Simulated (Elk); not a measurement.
# Ga: the change of largest V_zz with volume scale

All-electron APW+lo DFT of a crystal at fixed atoms, scaled to volume_scale times the given cell; pressure positive in compression, energy less spherical unpolarised free atoms, largest_vzz the field gradient of largest size among the nuclei. The results are calculated, by Elk 11.2.3 patched.

The cell before it is scaled or strained (space group C2/c, No. 15):
```
CELL_PARAMETERS angstrom
1.38300 -4.02650 0.00000
1.38300 4.02650 0.00000
-0.11750 0.00000 3.32990
ATOMIC_POSITIONS crystal
Ga 0.86900 0.13100 0.25000
Ga 0.13100 0.86900 0.75000
```

Settings of every row: method all-electron APW+lo; functional PBE; relativity scalar; k mesh 13x13x10; filling fermi-dirac; smearing width 0.0816 eV; radius times cutoff 8; density cutoff 16 1/bohr; wave l max 10; potential l max 7; inner l max 3; radial mesh scale 2; empty states per atom 8; radial step 4; loop limit 120; point nuclei yes; added local orbitals none.

Atom:
```
element  start moment (sign of the seed field)  sphere radius (Å)
     Ga                                      0             1.2383
     Ga                                      0             1.2383
```

Limits: no gap: field gradients move with the k mesh.

```
row  volume scale  V (Å³/atom)  largest V_zz (1e21 V/m^2)
  1          0.94        17.43                      2.989
  2          0.96       17.801                          ?
  3          0.97       17.987                      2.866
  4          0.98       18.172                      2.826
  5          0.99       18.358                      2.788
  6          1.01       18.728                      2.714
  7          1.02       18.914                      2.678
  8          1.03       19.099                      2.642
  9          1.04       19.285                      2.608
 10          1.06       19.656                      2.541
```

Question: what largest V_zz should row 2 give?

Worked fit of largest V_zz. Take t = volume scale − 1. The shown rows have t = -0.06, -0.03, -0.02, -0.01, 0.01, 0.02, 0.03, 0.04, 0.06. Least squares give largest V_zz = 2.7505 − 3.729 × t + 4.04 × t² 1e21 V/m^2; a straight line predicts inner rows, each left out in turn, worse (root mean square 0.0039 against 0.00047 1e21 V/m^2). The rows lie off it by 0.000, 0.000, -0.001, 0.000, 0.000, 0.000, 0.000, 0.000, 0.000. The withheld row has t = -0.04, so the fit gives 2.7505 − 3.729 × (-0.04) + 4.04 × (-0.04)² = 2.906 1e21 V/m^2.

The calculation gave 2.906 1e21 V/m^2. The fit meets it to the printed digit.

Time and hardware: 10 timed runs behind this (inputs of 2 atoms) took 2.2 to 3.9 min of wall time each (median 3.4 min), on one thread of Arm Neoverse V1 or Intel Xeon 6975P-C (Granite Rapids), where recorded. Launch command of the longest: `OMP_NUM_THREADS=1 elk`. Some hosts were shared with other jobs.
